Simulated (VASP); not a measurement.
The system is YNi2P2.

```
Y Ni P
1.0
    -1.92950    1.92950    4.66600
     1.92950   -1.92950    4.66600
     1.92950    1.92950   -4.66600
Y Ni P
1 2 2
Direct
  0.00000 0.00000 0.00000
  0.25000 0.75000 0.50000
  0.75000 0.25000 0.50000
  0.62500 0.62500 0.00000
  0.37500 0.37500 0.00000
```

- Program: VASP 6.6.1
- Task: relaxation of cell and atoms
- Functional: PBE
- Dispersion: D3
- Potentials or basis: VASP PAW PBE potentials, release 64 (Y_sv, Ni, P)
- Cutoff: 600 eV
- k mesh: 7 × 7 × 7
- Occupations: fermi-dirac, width 0.05 eV
- Spin: collinear spin, ferromagnetic start
- Starting moments: [0.0, 1.0, 1.0, 0.0, 0.0] μB

At the start: pressure -1.8 GPa; volume 13.90 Å³/atom.

**Question.** How do energy, volume and symmetry change on relaxing?

**Answer.** Over 6 steps the energy falls by 3.8 meV/atom and the volume is 13.68 Å³/atom (-1.5 %); space group I4/mmm (No. 139, to 0.05 Å); moment 0.00 μB per cell.

Step by step:
```
step  energy change (eV)  largest force (eV/Å)  pressure (GPa)  volume (Å³)
   1              0.0000                0.4295           -1.84        69.49
   2             -0.0156                0.1404            1.35        67.89
   3             -0.0161                0.1926            0.80        68.13
   4             -0.0182                0.0911           -0.31        68.48
   5             -0.0186                0.0113            0.01        68.38
   6             -0.0190                0.0026           -0.02        68.41
```

Final structure:
```
CELL_PARAMETERS angstrom
-1.91766 1.91766 4.65059
1.91766 -1.91766 4.65059
1.91766 1.91766 -4.65059
ATOMIC_POSITIONS crystal
Y 0.00000 0.00000 0.00000
Ni 0.25000 0.75000 0.50000
Ni 0.75000 0.25000 0.50000
P 0.62208 0.62208 0.00000
P 0.37792 0.37792 0.00000
```

Caveat: pairwise dispersion overbinds metals, which lowers pressure and volume.

Cost: the PBE+D3 cell relaxation behind this (5 atoms in its input) took 16 min on one MPI rank of Intel Xeon Platinum 8488C (Sapphire Rapids). Command: `mpirun -np 1 vasp_std > vasp.out`. The host was shared with other jobs.
